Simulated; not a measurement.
# H₂Se on several surfaces: where does it stick?

Plane-wave DFT, PBE+D3(BJ), scalar-relativistic PAW potentials, cutoff 420 eV, no spin-orbit coupling; no spin polarisation. One H₂Se on the relaxed slab of each surface, relaxed from 3 starts; the lowest end is kept. E_ads counts from the clean slab and the free molecule, negative is bound, no zero-point or thermal terms.

```tsv
surface	area per molecule (Å²)	slab thickness (Å)
Ge (Fd-3m)(110), top plane Ge	46	6.0
GaN (P6_3mc)(100), top plane GaN	33	6.5
GaAs (F-43m)(110), top plane GaAs	46	6.0
```

Question: Order the surfaces by binding, and say what becomes of the molecule.

Answer:
```tsv
surface	E_ads (eV)	ends as	lowest atom over the slab (Å)
GaN (P6_3mc)(100), top plane GaN	-2.91	H + HSe	0.83
Ge (Fd-3m)(110), top plane Ge	-1.90	H + HSe	0.87
GaAs (F-43m)(110), top plane GaAs	-0.86	one piece	1.01
```

Question: What does that mean for selective growth or etching at 600 K?

Answer: Where it stays in one piece the residence time is τ = 10⁻¹³ s × exp(−E_ads/k_BT): GaAs (F-43m)(110), top plane GaAs 10^-6 s. Where it came apart without a barrier in the relaxation, the energy is that of a reaction, and the way back is recombination. The spread of 2.05 eV between the strongest and the weakest surface is 40 k_BT, which favours GaN (P6_3mc)(100), top plane GaN. Selectivity in a process also hangs on barriers, coverage, defects and the groups that really cover the surface; few starts were tried, so lower ends can exist.

The ideal cut has dangling bonds and almost no gap in Ge (Fd-3m)(110), top plane Ge; real faces reconstruct or are closed and bind more weakly. Slabs are thin, meshes coarse (errors of a tenth or two of an eV), and their faces ideal or simply closed, not reconstructed as in a reactor.

Cost: about 570 core-minutes for the runs cited, on Arm Neoverse V2, Arm Neoverse V1, AMD EPYC 9R45 (Zen 5) (shared hosts).